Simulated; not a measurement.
The system is CuSiO3.

```xyz
10
Lattice="8.9581 0.0000 0.0000 0.0000 2.8603 0.0000 0.0000 0.0000 4.9182" Properties=species:S:1:pos:R:3 pbc="T T T"
Cu    0.0000    0.0000    2.4591
Cu    4.4791    0.0000    2.4591
Si    2.2395    1.4301    0.6007
Si    6.7186    1.4301    4.3175
O     6.7186    0.0000    0.2694
O     2.2395    0.0000    4.6489
O     0.8712    1.4301    1.4968
O     8.0869    1.4301    3.4214
O     3.6079    1.4301    1.4968
O     5.3503    1.4301    3.4214
```

The cell is a database's computed one.

```yaml
Program: an electronic-structure code
Task: relaxation of cell and atoms
Functional: LDA
Potentials_or_basis: built-in PAW
Cutoff: "420 eV (not typed: the program's choice for these potentials)"
k_mesh: 3 × 9 × 6
Occupations: fermi-dirac, width 0.05 eV
Spin: no spin polarisation
Hubbard_terms: Cu d U = 4 eV
```

At the start: volume 12.60 Å³/atom.

**Question.** Where does the relaxation end?

**Answer.** It ends after 15 steps and the volume is 11.04 Å³/atom (-12.4 %); space group Pmma (No. 51, to 0.05 Å).

Step by step:
| step | energy change (eV) | largest force (eV/Å) | volume (Å³) |
| --- | --- | --- | --- |
| 1 | 0.0000 | 0.6129 | 126.02 |
| 2 | -0.2188 | 0.2884 | 117.34 |
| 3 | -0.2880 | 0.0530 | 109.07 |
| 4 | -0.2787 | 0.1496 | 113.70 |
| 5 | -0.2836 | 0.0656 | 113.06 |
| 6 | -0.2847 | 0.0516 | 112.99 |
| 7 | -0.2865 | 0.0080 | 112.76 |
| 8 | -0.2876 | 0.0075 | 112.59 |
| 9 | -0.2476 | 0.0084 | 112.59 |
| 10 | -0.2619 | 0.0162 | 110.77 |
| 11 | -0.2625 | 0.0099 | 110.66 |
| 12 | -0.2624 | 0.0005 | 110.67 |
| 13 | -0.2523 | 0.0008 | 110.67 |
| 14 | -0.2539 | 0.0044 | 110.41 |
| 15 | -0.2525 | 0.0043 | 110.41 |

Final structure:
```yaml
crystal:
  lattice:
    - [8.44972, 0.00000, 0.00000]
    - [0.00000, 2.83986, 0.00000]
    - [0.00000, 0.00000, 4.60133]
  atoms:
    - { symbol: Cu, position: [0.00000, 0.00000, 0.50000] }
    - { symbol: Cu, position: [0.50000, 0.00000, 0.50000] }
    - { symbol: Si, position: [0.25000, 0.50000, 0.08784] }
    - { symbol: Si, position: [0.75000, 0.50000, 0.91216] }
    - { symbol: O, position: [0.75000, 0.00000, 0.09721] }
    - { symbol: O, position: [0.25000, 0.00000, 0.90279] }
    - { symbol: O, position: [0.09096, 0.50000, 0.28598] }
    - { symbol: O, position: [0.90904, 0.50000, 0.71402] }
    - { symbol: O, position: [0.40904, 0.50000, 0.28598] }
    - { symbol: O, position: [0.59096, 0.50000, 0.71402] }
```

Caveat: the plane-wave basis is chosen anew once the cell has moved, so the energies of steps on either side of that aren't comparable; the pressure holds a Pulay correction of +0.9 GPa for the finite cutoff; the run has no spin polarisation; U without spin polarisation on a metal has little footing; the PAW data sets come from PBE, with cores solved anew for the run's functional, which leaves a small shift of forces and pressure.

Cost: the LDA+U cell relaxation behind this (10 atoms in its input) took 1.7 min of wall time on 4 threads of Arm Neoverse V1, with a peak memory of 0.66 GiB. Launch command: `dft run input.yaml --threads 4 --pin off --max-ram 11264MiB --backend cpu --events-out ev --progress --plain --runs-dir out`. The host was shared with other jobs. The program was a development build.
